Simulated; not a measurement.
Hg, DFT, r2SCAN, PAW with the program's default frozen-core files, scalar-relativistic, run on 1 thread of Arm Neoverse V2 on a shared host.

Structure from Materials Project entry mp-569289 (possibly hypothetical), not relaxed further. The listed cell was then made from it by scaling, straining or moving an atom.

Command: `dft run input.yaml --threads 1 --pin off --max-ram 2048MiB --backend cpu --events-out ev --progress --plain --runs-dir out`

```yaml
crystal:
  lattice:
    - [-2.0868006931, 2.0868006931, 1.8171533697]
    - [2.0868006931, -2.0868006931, 1.8171533697]
    - [2.0868006931, 2.0868006931, -1.8171533697]
  atoms:
    - { symbol: Hg, position: [0.0, 0.0, 0.0] }
kpoints:
  mp_grid: { grid: [13, 13, 13] }
scf:
  occupations: { method: fermi_dirac, width: 0.08 }
hamiltonian:
  xc: r2scan
  pseudopotentials: { kind: paw }
output:
  forces: true
  stress: true
  eigenvalues: true
  efg: { contact_densities: true }
  write_density: true
  write_potential: true
  elf: true
  volumetric_format: npy
```

(1) How large is the problem that the program sets up?

(2) About how long does it take?

(3) And the same cell and mesh by all-electron LAPW, asked for forces, stress, eigenvalues, on the same hardware?

## Answers

(1) 196 irreducible k-points, 823 plane waves at Γ, 14 bands.

(2) 12 s of wall time for 6 SCF iterations. Times on shared machines scatter by tens of per cent.

(3) 19 s.
